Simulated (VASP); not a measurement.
TiSi, 2 atoms in the cell. The structure is orthorhombic, space group Amm2 (No. 38). Conventional cell: a = 3.799 Å, b = 3.613 Å, c = 4.279 Å, α = 90.00°, β = 90.00°, γ = 90.00°. Ti (site symmetry mm2) has 8 Si at 2.62 to 2.90 Å and 4 Ti at 2.80 Å as nearest neighbours. Si (site symmetry mm2) has 8 Ti at 2.62 to 2.90 Å and 4 Si at 2.80 Å as nearest neighbours. The cell comes from a database or a generator and needn't be the stable form of this composition.

| Quantity | Value |
| --- | --- |
| Program | VASP 6.6.1 |
| Task | band structure |
| Functional | PBE |
| Potentials or basis | VASP PAW PBE potentials, release 64 (Ti_sv_GW, Si_GW) |
| Cutoff | 600 eV |
| k mesh | 7 × 10 × 10 |
| Occupations | fermi-dirac, width 0.05 eV |
| Spin | no spin polarisation |
| Further INCAR settings | ALGO = Normal; EDIFF = 1e-06 |

Potentials or basis: VASP PAW PBE potentials, release 64 (Ti_sv_GW, Si_GW).

Launch:

```sh
$ cat potpaw_PBE.64/Ti_sv_GW/POTCAR potpaw_PBE.64/Si_GW/POTCAR > POTCAR
$ mpirun -np 1 vasp_std > vasp.out
```

Hardware: 1 thread of Intel(R) Xeon(R) Platinum 8488C (Sapphire Rapids), with other jobs on the host.

Question: Estimate the wall time of this run.

Answer: Wall time 73 s on 1 thread of Intel(R) Xeon(R) Platinum 8488C (Sapphire Rapids), on a shared host, peak memory 0.25 GiB. Counts: scf iterations 36, k points 124.
